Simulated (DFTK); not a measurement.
# SiOs under changes of volume

One of the cells (12.677 Å³/atom); the others are scaled copies at fixed shape and fractional positions:

```
Os Si
1.0
     2.93779    0.00000    0.00000
     0.00000    2.93779    0.00000
     0.00000    0.00000    2.93779
Os Si
1 1
Cartesian
  0.0000 0.0000 0.0000
  1.4689 1.4689 1.4689
```

The cell comes from a database or a generator and needn't be the stable form of this composition.

```yaml
Program: DFTK 0.8.2
Functional: PBE
Potentials_or_basis: dojo.nc.sr.pbe.v0_4_1.standard.upf (PBE)
Cutoff: 1007 eV
k_mesh: 9 × 9 × 9
Occupations: fermi-dirac, width 0.05 eV
Spin: no spin polarisation
```

```csv
volume (Å³/atom),energy over the lowest point (meV/atom),pressure (GPa)
11.917,?,?
12.170,46.61,20.6
12.424,20.10,13.0
12.677,4.97,6.3
12.931,0.00,0.2
13.185,3.98,-5.1
13.438,15.80,-9.8
```

**Question.** What does the run at 11.917 Å³/atom give?

**Answer.** Energy over the lowest point 85.81 meV/atom; pressure 29.1 GPa.

Worked out: A Birch-Murnaghan fit of order 3 (a polynomial in V^(-2/3)) to the other rows has its minimum at 12.94 Å³/atom with B0 = V·E''(V) = 287 GPa and B' = 5.2. It gives 85.93 meV/atom at 11.917 Å³/atom, against the run's 85.81, and -dE/dV = 29.3 GPa, against 29.1.

Energies are extrapolated to zero smearing.

Run times: 7 timed runs behind this (PBE single point; inputs of 2 atoms) needed 14 to 24 s of wall time each (median 24 s), on one thread of Intel Xeon Platinum 8488C (Sapphire Rapids). Launch command: `julia --threads=1 run.jl`. The hosts were shared with other jobs.
